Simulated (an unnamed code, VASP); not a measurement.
Two plane-wave programs on Cr

```
CELL_PARAMETERS angstrom
0.00000 1.78905 1.78905
1.78905 0.00000 1.78905
1.78905 1.78905 0.00000
ATOMIC_POSITIONS crystal
Cr 0.00000 0.00000 0.00000
```

This isn't the form of Cr at room conditions, which is bcc.

Alike in both runs: task relaxation of cell and atoms; functional PBEsol; k mesh 20 × 20 × 20; occupations gaussian, width 0.1 eV; no spin polarisation.

```csv
,VASP,unnamed code
version,VASP 6.6.1,unnamed code
potentials or method,"VASP PAW PBE potentials, release 64 (Cr_pv)","scalar-relativistic, plane waves, PAW"
plane-wave cutoff (eV),600,420
valence electrons in the cell,12,14
```

```tsv
	VASP	unnamed code	unnamed code less VASP
gap on the k mesh at the Fermi level, each at its own relaxed structure (eV)	none	none	-
relaxed volume (Å³/atom)	11.43	11.45	+0.025
relaxed cell length with the largest relative difference (Å)	2.528	2.530	+0.0019
```

A gap of «none» marks a metal or a gap that the smearing closes. The two sets of potentials don't hold the same shells in valence.

Caveats: the PAW data sets were made with another functional, which shifts forces and pressure a little (VASP); the run has no spin polarisation. Spin polarisation is off, so any magnetic state and its effect on volume and gap are missing.
